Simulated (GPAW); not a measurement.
# TiW (Cmmm) in GPAW: notebook, part 3 of 3

GPAW 26.7.0. The steps go on from the part before.

## (5) Relaxation of cell and atoms, PBEsol, target pressure 10 GPa, at which the enthalpy is minimised

run.py reads:

```python
from ase import Atoms
from ase.filters import FrechetCellFilter
from ase.io import write
from ase.optimize import BFGS
from ase.units import GPa
from gpaw import GPAW, PW, setup_paths

setup_paths.insert(0, '.')

atoms = Atoms(['W', 'Ti'],
              cell=[[1.59372522, -2.2546343387, 0.0],
                    [1.59372522, 2.2546343387, 0.0],
                    [0.0, 0.0, 4.4681168022]],
              scaled_positions=[[0.5, 0.5, 0.5],
                                [0.0, 0.0, 0.0]],
              pbc=True)

calc = GPAW(mode=PW(600),
            xc='PBEsol',
            kpts={'size': (7, 7, 5), 'gamma': True},
            occupations={'name': 'fermi-dirac', 'width': 0.05},
            nbands=26,
            convergence={'density': 1e-05, 'forces': 0.0001},
            maxiter=150,
            txt='gpaw.txt')
atoms.calc = calc
opt = BFGS(FrechetCellFilter(atoms, scalar_pressure=10 * GPa), trajectory='relax.traj', logfile='-')
done = opt.run(fmax=0.02, steps=60)
calc.write('gs.gpw')
write('result.traj', atoms)
print('Converged:', done)
print('Cell:', atoms.cell.cellpar().round(4))
print('Volume:', round(atoms.get_volume(), 4))
print(atoms.get_scaled_positions().round(5))
```

Potentials or basis: PAW data sets generated in the run's folder for this functional, pw.

Launch:

```sh
gpaw-setup -f PBEsol Ti W
OMP_NUM_THREADS=1 python run.py
```

gpaw.txt:

```text
__  _  _
 | _ |_)|_||  |
 |__||  | ||/\| - 26.7.0

Input parameters:
  mode=PW(ecut=600.0),
  convergence={'density': 1e-05, 'forces': 0.0001},
  kpts=MonkhorstPack(size=(7, 7, 5), gamma=True),
  maxiter=150,
  nbands=26,
  occupations=Occupations(name='fermi-dirac', width=0.05),
  xc=XC(name='PBEsol')

Diagonalizing LCAO Hamiltonian
Converting LCAO to pw mode

           W

       Ti

Atoms  # Å, Bohr magnetons
|   | symbol |        x |        y |        z |    initial magnetic moments |
|---|--------|----------|----------|----------|-----------------------------|
| 0 |      W | 1.593725 | 0.000000 | 2.234058 | ( 0.0000,  0.0000,  0.0000) |
| 1 |     Ti | 0.000000 | 0.000000 | 0.000000 | ( 0.0000,  0.0000,  0.0000) |

Unit cell  # Å
| periodic |        x |         y |        z |  lengths |     angles |
|----------|----------|-----------|----------|----------|------------|
|      yes | 1.593725 | -2.254634 | 0.000000 | 2.761039 |  90.000000 |
|      yes | 1.593725 |  2.254634 | 0.000000 | 2.761039 |  90.000000 |
|      yes | 0.000000 |  0.000000 | 4.468117 | 4.468117 | 109.489588 |

Number of symmetries: 8
Symmetry operations  # r_c * U_cc + t_c -> r_c
|   | kind |            matrix            |
|---|------|------------------------------|
| 0 |  E   |  1, 0, 0,  0, 1, 0,  0, 0, 1 |
| 1 |  σ   |  1, 0, 0,  0, 1, 0,  0, 0,-1 |
| 2 |  σ   |  0, 1, 0,  1, 0, 0,  0, 0, 1 |
| 3 |  C2  |  0, 1, 0,  1, 0, 0,  0, 0,-1 |
| 4 |  σ   |  0,-1, 0, -1, 0, 0,  0, 0, 1 |
| 5 |  C2  |  0,-1, 0, -1, 0, 0,  0, 0,-1 |
| 6 |  C2  | -1, 0, 0,  0,-1, 0,  0, 0, 1 |
| 7 |  i   | -1, 0, 0,  0,-1, 0,  0, 0,-1 |
[... 175 lines left out ...]
|          3 |       -26.025 |     2.000 |
|          4 |       -25.850 |     2.000 |
|          5 |       -21.114 |     2.000 |
|          6 |       -20.957 |     2.000 |
|          7 |       -20.862 |     2.000 |
|          8 |         3.608 |     2.000 |
[... 8 lines left out ...]
|         17 |        14.237 |     0.000 |
|         18 |        14.802 |     0.000 |
|        ... |               |           |
|         25 |        34.027 |     0.000 |

No gap
No difference between direct/indirect transitions

Stress tensor  # eV/Ang^3
|        x |        y |        z |
|----------|----------|----------|
| 0.036460 | 0.000000 | 0.000000 |
| 0.000000 | 0.033643 | 0.000000 |
| 0.000000 | 0.000000 | 0.028510 |

Forces  # eV/Ang
|       x |       y |       z |
|---------|---------|---------|
| 0.00000 | 0.00000 | 0.00000 |  # W    0
| 0.00000 | 0.00000 | 0.00000 |  # Ti   1

Interpolating wave functions to new cell

           W

       Ti

Atoms  # Å, Bohr magnetons
|   | symbol |        x |        y |        z |    initial magnetic moments |
|---|--------|----------|----------|----------|-----------------------------|
| 0 |      W | 1.575756 | 0.000000 | 2.210884 | ( 0.0000,  0.0000,  0.0000) |
| 1 |     Ti | 0.000000 | 0.000000 | 0.000000 | ( 0.0000,  0.0000,  0.0000) |

Unit cell  # Å
| periodic |        x |         y |        z |  lengths |     angles |
|----------|----------|-----------|----------|----------|------------|
|      yes | 1.575756 | -2.229934 | 0.000000 | 2.730497 |  90.000000 |
|      yes | 1.575756 |  2.229934 | 0.000000 | 2.730497 |  90.000000 |
|      yes | 0.000000 |  0.000000 | 4.421769 | 4.421769 | 109.507032 |

Number of symmetries: 8
Symmetry operations  # r_c * U_cc + t_c -> r_c
|   | kind |            matrix            |
|---|------|------------------------------|
| 0 |  E   |  1, 0, 0,  0, 1, 0,  0, 0, 1 |
| 1 |  σ   |  1, 0, 0,  0, 1, 0,  0, 0,-1 |
| 2 |  σ   |  0, 1, 0,  1, 0, 0,  0, 0, 1 |
| 3 |  C2  |  0, 1, 0,  1, 0, 0,  0, 0,-1 |
| 4 |  σ   |  0,-1, 0, -1, 0, 0,  0, 0, 1 |
| 5 |  C2  |  0,-1, 0, -1, 0, 0,  0, 0,-1 |
| 6 |  C2  | -1, 0, 0,  0,-1, 0,  0, 0, 1 |
| 7 |  i   | -1, 0, 0,  0,-1, 0,  0, 0,-1 |
[... 202 lines left out ...]
Forces  # eV/Ang
|        x |       y |       z |
|----------|---------|---------|
| -0.00000 | 0.00000 | 0.00000 |  # W    0
|  0.00000 | 0.00000 | 0.00000 |  # Ti   1

Interpolating wave functions to new cell

           W

       Ti

Atoms  # Å, Bohr magnetons
|   | symbol |         x |         y |        z |    initial magnetic moments |
|---|--------|-----------|-----------|----------|-----------------------------|
| 0 |      W |  1.553053 |  0.000000 | 2.183109 | ( 0.0000,  0.0000,  0.0000) |
| 1 |     Ti | -0.000000 | -0.000000 | 0.000000 | ( 0.0000,  0.0000,  0.0000) |

Unit cell  # Å
| periodic |        x |         y |        z |  lengths |     angles |
|----------|----------|-----------|----------|----------|------------|
|      yes | 1.553053 | -2.201998 | 0.000000 | 2.694582 |  90.000000 |
|      yes | 1.553053 |  2.201998 | 0.000000 | 2.694582 |  90.000000 |
|      yes | 0.000000 |  0.000000 | 4.366218 | 4.366218 | 109.609937 |

Number of symmetries: 8
Symmetry operations  # r_c * U_cc + t_c -> r_c
|   | kind |            matrix            |
|---|------|------------------------------|
| 0 |  E   |  1, 0, 0,  0, 1, 0,  0, 0, 1 |
| 1 |  σ   |  1, 0, 0,  0, 1, 0,  0, 0,-1 |
| 2 |  σ   |  0, 1, 0,  1, 0, 0,  0, 0, 1 |
| 3 |  C2  |  0, 1, 0,  1, 0, 0,  0, 0,-1 |
| 4 |  σ   |  0,-1, 0, -1, 0, 0,  0, 0, 1 |
| 5 |  C2  |  0,-1, 0, -1, 0, 0,  0, 0,-1 |
| 6 |  C2  | -1, 0, 0,  0,-1, 0,  0, 0, 1 |
| 7 |  i   | -1, 0, 0,  0,-1, 0,  0, 0,-1 |
[... 202 lines left out ...]
Forces  # eV/Ang
|        x |       y |       z |
|----------|---------|---------|
| -0.00000 | 0.00000 | 0.00000 |  # W    0
| -0.00000 | 0.00000 | 0.00000 |  # Ti   1

Interpolating wave functions to new cell

           W

       Ti

Atoms  # Å, Bohr magnetons
|   | symbol |         x |         y |        z |    initial magnetic moments |
|---|--------|-----------|-----------|----------|-----------------------------|
| 0 |      W |  1.552787 |  0.000000 | 2.184243 | ( 0.0000,  0.0000,  0.0000) |
| 1 |     Ti | -0.000000 | -0.000000 | 0.000000 | ( 0.0000,  0.0000,  0.0000) |

Unit cell  # Å
| periodic |        x |         y |         z |  lengths |     angles |
|----------|----------|-----------|-----------|----------|------------|
|      yes | 1.552787 | -2.205166 |  0.000000 | 2.697018 |  90.000000 |
|      yes | 1.552787 |  2.205166 | -0.000000 | 2.697018 |  90.000000 |
|      yes | 0.000000 | -0.000000 |  4.368486 | 4.368486 | 109.696718 |

Number of symmetries: 8
Symmetry operations  # r_c * U_cc + t_c -> r_c
|   | kind |            matrix            |
|---|------|------------------------------|
| 0 |  E   |  1, 0, 0,  0, 1, 0,  0, 0, 1 |
| 1 |  σ   |  1, 0, 0,  0, 1, 0,  0, 0,-1 |
| 2 |  σ   |  0, 1, 0,  1, 0, 0,  0, 0, 1 |
| 3 |  C2  |  0, 1, 0,  1, 0, 0,  0, 0,-1 |
| 4 |  σ   |  0,-1, 0, -1, 0, 0,  0, 0, 1 |
| 5 |  C2  |  0,-1, 0, -1, 0, 0,  0, 0,-1 |
| 6 |  C2  | -1, 0, 0,  0,-1, 0,  0, 0, 1 |
| 7 |  i   | -1, 0, 0,  0,-1, 0,  0, 0,-1 |

BZ-sampling:
  Number of BZ points: 245
  Number of IBZ points: 48
[... 598 lines left out ...]
convergence criteria:
- Maximum integral of absolute [dens]ity change: 1e-05 electrons / valence electron
- Maximum change in the atomic [forces] across last 2 cycles: 0.0001 eV/Ang OR
Maximum error relative to the maximum force is below inf
- Maximum [total energy] change in last 3 cyles: 0.0005 eV / valence electron
- Maximum integral of absolute [eigenst]ate change: 4e-08 eV^2 / valence electron
maximum number of iterations: 150

SCF iterations
|iter     | |      energy | eigst |  dens |force |
|---------|-|-------------|-------|-------|------|
|iter:   1| |  -19.586632 | -1.75 |       |      |
|iter:   2| |  -19.586520 | -4.32 | -2.55 |      |
|iter:   3| |  -19.585572c| -4.61 | -2.58 |      |
|iter:   4| |  -19.585815c| -5.50 | -3.26 |      |
|iter:   5| |  -19.585538c| -5.79 | -2.85 |      |
|iter:   6| |  -19.585543c| -7.23 | -3.76 |      |
|iter:   7| |  -19.585543c| -7.74c| -4.57 |      |
|iter:   8| |  -19.585543c| -8.41c| -5.11c|      |
|iter:   9| |  -19.585543c| -9.17c| -5.76c| -infc|

Converged in 9 steps
Energy contributions relative to reference atoms: (reference = -461840.518822)

Energy contributions:
  Kinetic:          18.763951
  Coulomb:         -17.691030
  Zero:             -0.030991
  External:          0.000000
  Xc:              -20.614073
  Entropy:          -0.026802
  Spinorbit:         0.000000
  ----------------------------
  Free energy:     -19.598944
  Extrapolated:    -19.585543

dipole moment: (-9.835941, 0.000000, -13.932795)  # |e|*Ang

Fermi level: 12.217
Eigenvalues  # (at kpt = [0.000, 0.000, 0.000])
| band index |      eig [eV] | occ [0-2] |
|------------|---------------|-----------|
|          0 |       -60.754 |     2.000 |
|        ... |               |           |
|          3 |       -24.836 |     2.000 |
|          4 |       -24.620 |     2.000 |
|          5 |       -19.919 |     2.000 |
|          6 |       -19.713 |     2.000 |
|          7 |       -19.589 |     2.000 |
|          8 |         4.370 |     2.000 |
[... 491 lines left out ...]
Stress tensor  # eV/Ang^3
|         x |         y |         z |
|-----------|-----------|-----------|
| -0.062319 |  0.000000 |  0.000000 |
|  0.000000 | -0.062163 |  0.000000 |
|  0.000000 |  0.000000 | -0.063555 |

Forces  # eV/Ang
|        x |       y |       z |
|----------|---------|---------|
| -0.00000 | 0.00000 | 0.00000 |  # W    0
| -0.00000 | 0.00000 | 0.00000 |  # Ti   1

# Writing to gs.gpw (mode='')
```

Results:

* Free energy: -19.5931 eV
* Relaxed volume: 14.93 Å³/atom
* Relaxed cell: a = 2.710 Å, b = 2.710 Å, c = 4.365 Å, α = 90.00°, β = 90.00°, γ = 111.29°
* Space group after relaxing (to 0.05 Å): Cmmm (No. 65)
* Energy change on relaxing (the enthalpy is what falls): +16.2 meV/atom
* Ionic steps: 8
* Pressure after relaxing: 10.0 GPa
* Band gap on the k mesh: none (metal or under the smearing width)

Stress tensor (GPa, compression positive):
```
 9.98  0.00  0.00
 0.00  9.96  0.00
 0.00  0.00 10.18
```

Step by step:
| step | energy change (eV) | largest force (eV/Å) | pressure (GPa) | volume (Å³) |
| --- | --- | --- | --- | --- |
| 1 | 0.0000 | 0.0000 | -5.27 | 32.11 |
| 2 | -0.0105 | 0.0000 | 1.37 | 31.07 |
| 3 | 0.0362 | 0.0000 | 10.51 | 29.86 |
| 4 | 0.0323 | 0.0000 | 10.04 | 29.92 |
| 5 | 0.0276 | 0.0000 | 9.43 | 29.97 |
| 6 | 0.0276 | 0.0000 | 9.39 | 29.96 |
| 7 | 0.0307 | 0.0000 | 9.80 | 29.90 |
| 8 | 0.0324 | 0.0000 | 10.04 | 29.86 |

Final structure:
```yaml
crystal:
  lattice:
    - [1.52910, -2.23700, 0.00000]
    - [1.52910, 2.23700, 0.00000]
    - [0.00000, 0.00000, 4.36474]
  atoms:
    - { symbol: W, position: [0.50000, 0.50000, 0.50000] }
    - { symbol: Ti, position: [0.00000, 0.00000, 0.00000] }
```

Caveat: the real-space grid changes only in steps as the cell moves. The run has no spin-orbit coupling, so splittings on W are missing.

## (6) Relaxation of cell and atoms, PBEsol, target pressure 20 GPa, at which the enthalpy is minimised

Edit run.py of step 5 so:

```diff
@@ -26,3 +26,3 @@
 atoms.calc = calc
-opt = BFGS(FrechetCellFilter(atoms, scalar_pressure=10 * GPa), trajectory='relax.traj', logfile='-')
+opt = BFGS(FrechetCellFilter(atoms, scalar_pressure=20 * GPa), trajectory='relax.traj', logfile='-')
 done = opt.run(fmax=0.02, steps=60)
```

Potentials or basis: PAW data sets generated in the run's folder for this functional, pw.

Launch:

```sh
gpaw-setup -f PBEsol Ti W
OMP_NUM_THREADS=1 python run.py
```

It converged, with:

- Free energy: -19.4843 eV
- Relaxed volume: 14.37 Å³/atom
- Relaxed cell: a = 2.678 Å, b = 2.678 Å, c = 4.303 Å, α = 90.00°, β = 90.00°, γ = 111.41°
- Space group after relaxing (to 0.05 Å): Cmmm (No. 65)
- Energy change on relaxing (the enthalpy is what falls): +69.5 meV/atom
- Ionic steps: 11
- Pressure after relaxing: 20.1 GPa
- Band gap on the k mesh: none (metal or under the smearing width)

Step by step:
| step | energy change (eV) | largest force (eV/Å) | pressure (GPa) | volume (Å³) |
| --- | --- | --- | --- | --- |
| 1 | 0.0000 | 0.0000 | -5.27 | 32.11 |
| 2 | 0.0067 | 0.0000 | 6.16 | 30.41 |
| 3 | 0.1543 | 0.0000 | 21.21 | 28.68 |
| 4 | 0.1387 | 0.0000 | 20.05 | 28.79 |
| 5 | 0.1262 | 0.0000 | 19.08 | 28.87 |
| 6 | 0.1260 | 0.0000 | 19.03 | 28.85 |
| 7 | 0.1346 | 0.0000 | 19.72 | 28.77 |
| 8 | 0.1375 | 0.0000 | 19.95 | 28.75 |
| 9 | 0.1393 | 0.0000 | 20.10 | 28.73 |
| 10 | 0.1397 | 0.0000 | 20.14 | 28.73 |
| 11 | 0.1389 | 0.0000 | 20.09 | 28.73 |

Final structure:
```yaml
crystal:
  lattice:
    - [1.50912, -2.21267, 0.00000]
    - [1.50912, 2.21267, 0.00000]
    - [0.00000, 0.00000, 4.30258]
  atoms:
    - { symbol: W, position: [0.50000, 0.50000, 0.50000] }
    - { symbol: Ti, position: [0.00000, 0.00000, 0.00000] }
```

Levels at points of the mesh, in eV from the Fermi level:
```
           k point  band 11  band 12  band 13  band 14  band 15  band 16
(0.00, 0.00, 0.00)    -2.07     0.23     0.29     0.93     2.02     2.99
```

Caveat: the real-space grid changes only in steps as the cell moves. Spin-orbit coupling is left out, which matters for the levels of W.

## (7) Overview

| cell | target pressure | gap on the mesh (eV) | pressure (GPa) |
| --- | --- | --- | --- |
| relaxed | - | none | -0.1 |
| relaxed to 2 GPa | 2 GPa | none | 1.9 |
| relaxed to 5 GPa | 5 GPa | none | 4.9 |
| relaxed to 10 GPa | 10 GPa | none | 10.0 |
| relaxed to 20 GPa | 20 GPa | none | 20.1 |

Alike in all rows: task relaxation of cell and atoms; level PBEsol; potentials or basis PAW data sets generated in the run's folder for this functional, pw; no spin polarisation; k mesh 7 × 7 × 5; cutoff (eV) 600; smearing fermi-dirac 0.05 eV.

Caveats: the real-space grid changes only in steps as the cell moves.

Absolute energies hang on the potentials; compare differences alone.
